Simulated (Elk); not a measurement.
# Deep levels in Ba

```yaml
crystal:
  lattice:
    - [2.31308, -4.01116, 0.00000]
    - [2.31308, 4.01116, 0.00000]
    - [0.00000, 0.00000, 7.29468]
  atoms:
    - { symbol: Ba, position: [0.66709, 0.33291, 0.25000] }
    - { symbol: Ba, position: [0.33291, 0.66709, 0.75000] }
```

Atom numbers follow the list: Ba1, Ba2.

Structure from Materials Project entry mp-56 (possibly hypothetical), not relaxed further.

Computed with Elk 11.2.3 with local patches, DFT, PBE, all-electron APW+lo, Dirac cores, scalar-relativistic bands.

Settings: a Γ-centred 7×7×4 k mesh, Fermi–Dirac smearing of 0.0544 eV, R·Kmax = 8 on the mean sphere radius, lmax = 10, no spin polarisation; Elk's stock basis has no local orbital for empty d or f shells, so empty levels can lie too high; no run of a second program bears this one out, and levels, gaps and moments can depend on Elk's basis and start.

Levels are Kohn–Sham eigenvalues in eV below the Fermi level. Cores are solved by the Dirac equation on point nuclei, without Breit or QED terms; the bands are scalar-relativistic. These are initial-state values: measured binding energies are usually larger (except deep s levels of the heaviest atoms), while splittings and shifts carry over better.

(1) List the core levels of Ba1.

(2) What are the spin–orbit splittings of the core shells of Ba1?

Shifts from these values (positive: deeper below the Fermi level) under changes of the run:

```csv
change,Ba1 1s (eV),Ba1 4p3/2 (eV)
functional LDA,?,-0.49
functional PBEsol,?,-0.26
```

(3) What belongs in the row "functional PBEsol", column "Ba1 1s (eV)"?

(4) What belongs in the row "functional LDA", column "Ba1 1s (eV)"?

## Answers

(1) 1s 37225.8, 2s 5877.9, 2p1/2 5536.3, 2p3/2 5154.6, 3s 1237.14, 3p1/2 1093.85, 3p3/2 1020.05, 3d3/2 768.78, 3d5/2 753.05, 4s 238.96, 4p1/2 186.88, 4p3/2 171.49.

(2) 2p 381.7 eV, 3p 73.8 eV, 3d 15.7 eV, 4p 15.4 eV.

(3) -17.56.

(4) -39.51.

Time and hardware: 3 timed runs behind this (inputs of 2 atoms) needed 50 s to 1.8 min of wall time each, on one thread (processor not recorded).
